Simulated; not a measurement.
**YTiGe (P4/nmm)**

The calculation used an electronic-structure code, DFT PBEsol, scalar-relativistic, plane waves, PAW.

Plane waves to 420 eV, a k mesh through Γ of 10×10×6 on the computed 6-atom cell and Gaussian smearing (0.10 eV); no spin polarisation.

The structure is relaxed at this level of theory with its symmetry kept. Whether it is the stable form of this composition wasn't checked.

```cif
data_structure
_symmetry_space_group_name_H-M 'P 1'
_symmetry_Int_Tables_number 1
_cell_length_a 4.0107
_cell_length_b 4.0107
_cell_length_c 7.5903
_cell_angle_alpha 90.000
_cell_angle_beta 90.000
_cell_angle_gamma 90.000
_cell_volume 122.10
loop_
_atom_site_label
_atom_site_type_symbol
_atom_site_fract_x
_atom_site_fract_y
_atom_site_fract_z
_atom_site_occupancy
Y1 Y 0.50000 0.00000 0.65652 1
Y2 Y 0.00000 0.50000 0.34348 1
Ti1 Ti 0.00000 0.00000 0.00000 1
Ti2 Ti 0.50000 0.50000 0.00000 1
Ge1 Ge 0.50000 0.00000 0.24299 1
Ge2 Ge 0.00000 0.50000 0.75701 1
```

* Space group: P4/nmm (No. 129)
* Volume per atom: 20.35 Å³
* Formation energy from the elements' standard states (uncorrected): -0.763 eV/atom
* Kohn–Sham band gap: none (metal)
* Density of states at the Fermi level: 5.02 states/eV per cell
* Löwdin character within 0.5 eV of the Fermi level: Ti 3d 51 %, Y 4d 35 %, Ge 4p 8 %
* Bulk modulus: 93 GPa
* Its pressure derivative: 4.4
* Bader charges (e): Y (2 in the cell) 1.37, Ti (2 in the cell) 0.64, Ge (2 in the cell) -2.01

Run times: 9 of the runs behind this (inputs of 2 to 6 atoms) needed 0.92 s to 3 min of wall time each (median 2.4 min), on 1 to 4 threads of Arm Neoverse V1 (where recorded). Among them: PBEsol cell relaxation, 2.4 min on one thread; PBEsol fixed-volume relaxation (4 runs), 2.3 to 3 min each on one thread. The times give a sense of scale, and aren't a controlled comparison. Some hosts were shared, and the program was a development build.
